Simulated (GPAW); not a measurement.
A run of GPAW 26.7.0:

The input run.py:

```python
from ase import Atoms
from ase.calculators.mixing import SumCalculator
from ase.filters import FrechetCellFilter
from ase.io import write
from ase.optimize import BFGS
from dftd3.ase import DFTD3
from gpaw import GPAW, PW, setup_paths

setup_paths.insert(0, '.')

atoms = Atoms(['Nb', 'B', 'B'],
              cell=[[3.086, 0.0, 0.0],
                    [-1.543, 2.6725543961, 0.0],
                    [0.0, 0.0, 3.306]],
              scaled_positions=[[0.0, 0.0, 0.0],
                                [0.6666666667, 0.3333333333, 0.5],
                                [0.3333333333, 0.6666666667, 0.5]],
              pbc=True)

calc = GPAW(mode=PW(800),
            xc='PBEsol',
            kpts={'size': (7, 7, 6), 'gamma': True},
            occupations={'name': 'fermi-dirac', 'width': 0.05},
            nbands=21,
            convergence={'density': 1e-05, 'forces': 0.0001},
            maxiter=150,
            txt='gpaw.txt')
atoms.calc = SumCalculator([calc, DFTD3(method='pbesol', damping='d3bj')])
opt = BFGS(FrechetCellFilter(atoms), trajectory='relax.traj', logfile='-')
done = opt.run(fmax=0.02, steps=60)
calc.write('gs.gpw')
write('result.traj', atoms)
print('Converged:', done)
print('Cell:', atoms.cell.cellpar().round(4))
print('Volume:', round(atoms.get_volume(), 4))
print(atoms.get_scaled_positions().round(5))
```

Potentials or basis: PAW data sets generated in the run's folder for this functional, pw.

Command:

```bash
$ gpaw-setup -f PBEsol B Nb
$ OMP_NUM_THREADS=1 python run.py
```

Hardware: 1 thread of Intel(R) Xeon(R) 6975P-C (Granite Rapids), with other jobs on the host.

**Question.** How long does it take, and how much memory?

**Answer.** It took 45 s on 1 thread of Intel(R) Xeon(R) 6975P-C (Granite Rapids), on a shared host, peak memory 0.26 GiB. Counts: scf iterations 52, plane waves 1419, bands 21, k points 32, ion steps 6.
